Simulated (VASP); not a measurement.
Runs of VASP 6.6.1 on MgBr2. Symmetry: P-3m1, No. 164, trigonal system. The conventional cell has a = 3.810 Å, b = 3.810 Å, c = 6.260 Å, α = 90.00°, β = 90.00°, γ = 120.00°. Around Br (site symmetry 3m) lie 3 Mg at 2.70 Å. Mg (site symmetry -3m) is surrounded by 6 Br at 2.70 Å. 

```tsv
task	level	potentials or basis	spin	cell	k mesh	cutoff (eV)	smearing	grid for exact exchange (PRECFOCK)	exchange at q = 0	share of exact exchange	mesh quality	gap on the mesh (eV)	pressure (GPa)	largest force (eV/Å)
single point	LDA	VASP PAW LDA potentials, release 64 (Br, Mg_pv)	off	as given	8 × 8 × 5	520	gaussian 0.05 eV	-	-	-	not flagged	(a)	(b)	0.48
dielectric tensor	RPBE+D3	VASP PAW PBE potentials, release 54 (Br, Mg)	off	volume scaled by 1.04	8 × 8 × 4	520	gaussian 0.05 eV	-	-	-	not flagged	4.33	-	-
atomic charges	BEEF-vdW	VASP PAW PBE potentials, release 64 (Br, Mg)	SOC, no magnetisation	atoms moved at random, drawn with an rms of 0.02 Å	6 × 6 × 4	520	gaussian 0.1 eV	-	-	-	not flagged	-	1.4	0.35
density of states	r2SCAN-EpsX	VASP PAW PBE potentials, release 64 (Br, Mg)	off	as given	4 × 4 × 3	520	tetrahedron	Normal	truncated	0.2837	coarse	6.86	-1.1	0.57
```

Q: Estimate the missing entries.

A: (a) 3.94; (b) -2.6.

Caveats: some runs use coarse meshes; the cell's inner coordinates are idealised or old, which leaves forces on the atoms; the PAW data sets were made with another functional, which shifts forces and pressure a little (some runs); an odd mesh through Γ misses points on the zone boundary, where band edges often lie (some runs).

A k mesh can miss the band edges, and rows without SOC leave out spin-orbit coupling on Br.

The runs don't all hold the same shells in valence.

Runs at the PBE level aren't shown here.

Cost: 4 timed runs behind this (inputs of 3 atoms) took 38 s to 17 min of wall time each, on one MPI rank of AMD EPYC 7R43 (Zen 3) or Intel Xeon Platinum 8488C (Sapphire Rapids). Among them: LDA single point, 38 s. Launch command of the longest: `mpirun -np 1 vasp_std > vasp.out`. The hosts were shared with other jobs.
